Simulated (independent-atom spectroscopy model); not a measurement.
**Core-loss edges of RbH**

Material: RbH, density 2.611 g/cm³ (from a cell in the Crystallography Open Database). Simulated for a thin specimen: atoms × partial cross section (first Born approximation, Dirac-Hartree-Slater continuum), single scattering, no white lines or giant resonances. Listed are K, p, d and f edges from 35 to 3200 eV; where a pair is split by more than 0.35 of the window only the lower edge is given, and overlap of windows is ignored.

Conditions: 100 keV beam, collection semi-angle 20 mrad, window 100 eV.

```
edge (eV)  assignment  relative intensity  cross section (b)
      112     Rb M4,5               100.0              99400
      239     Rb M2,3                 9.5               9460
     1804       Rb L3                0.22                215
```

No peak is listed for H: its lines are not excited, lie outside the range or fall under the cut.
